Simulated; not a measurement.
Strain response of YAu

These are results of DFT r2SCAN, scalar-relativistic, plane waves, PAW, not measurements. Settings: 500 eV cutoff, 14×14×14 k-mesh, Gaussian smearing of 0.10 eV, no spin polarisation.

Starting point, cell and atoms relaxed:

```
CELL_PARAMETERS angstrom
3.58495 0.00000 0.00000
0.00000 3.58495 0.00000
0.00000 0.00000 3.58495
ATOMIC_POSITIONS crystal
Y 0.50000 0.50000 0.50000
Au 0.00000 0.00000 0.00000
```

Deformation: all cell vectors scaled alike, the atoms relaxed, all within the symmetry that the strain leaves. Energies are extrapolated to zero smearing.

Spin–orbit coupling is left out, which can shift energies with elements as heavy as these.

| strain (%) | ΔE (meV/atom) | a (Å) | b (Å) | c (Å) |
| --- | --- | --- | --- | --- |
| -3.0 | 63.1 | 3.477 | 3.477 | 3.477 |
| -2.0 | 27.4 | 3.513 | 3.513 | 3.513 |
| -1.0 | 6.8 | 3.549 | 3.549 | 3.549 |
| +0.0 | 0.0 | 3.585 | 3.585 | 3.585 |
| +1.0 | 5.5 | 3.621 | 3.621 | 3.621 |
| +2.0 | 22.1 | 3.657 | 3.657 | 3.657 |
| +3.0 | 48.6 | 3.692 | 3.692 | 3.692 |

Q: What stiffness (1/V) d²E/dε² at zero strain does a cubic fit over all points give?

A: A cubic fit gives (1/V) d²E/dε² = 863 GPa at zero strain (nine times the bulk modulus at fixed shape).

Cost: 7 runs of about 1.4 core-minutes in all, on Arm Neoverse V2 (shared hosts).